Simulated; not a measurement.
## Barrier of one jump, Ga in AlGa$_{3}$N$_{4}$

Computed with DFT PBE, scalar-relativistic, plane waves, PAW. Settings: 420 eV cutoff, 2×2×2 k-mesh, Gaussian smearing of 0.02 eV, no spin polarisation.

Host crystal, relaxed:

```xyz
8
Lattice="4.5114 0.0000 0.0000 0.0000 4.5114 0.0000 0.0000 0.0000 4.5114" Properties=species:S:1:pos:R:3 pbc="T T T"
Al    0.0000    0.0000    0.0000
Ga    2.2557    2.2557    0.0000
Ga    2.2557    0.0000    2.2557
Ga    0.0000    2.2557    2.2557
N     3.4095    3.4095    1.1019
N     3.4095    1.1019    3.4095
N     1.1019    3.4095    3.4095
N     1.1019    1.1019    1.1019
```

In a supercell of 16 host sites, interstitial Ga hops to an equivalent place, moving 0.61 Å between the relaxed ends. Climbing-image nudged elastic band at fixed cell with images 0 (start) to 6 (end), the path measured over all atoms, converged to 0.05 eV/Å; the order of the saddle wasn't checked, and the small cell leaves errors of about a tenth of an eV.

Supercell rows in host cell vectors: -1 1 0; 0 1 -1; -1 0 -1. Ga was set at (0.250, 0.250, 0.750) of the host cell.

At the relaxed start Ga has 1 N at 1.92 Å, 1 N at 2.07 Å, 2 N at 2.14 Å, 1 Ga at 2.29 Å, 2 Ga at 2.45 Å.

A cell with an odd number of electrons and no spin polarisation is a metal by construction and may be lower with spin.

How high is the barrier, and where does the atom pass?

0.19 eV at image 3, where Ga has 1 N at 1.86 Å, 2 N at 2.03 Å, 1 N at 2.12 Å, 2 Ga at 2.40 Å.

Cost: 1 run of about 8.1 core-minutes, on Arm Neoverse V1 (shared hosts).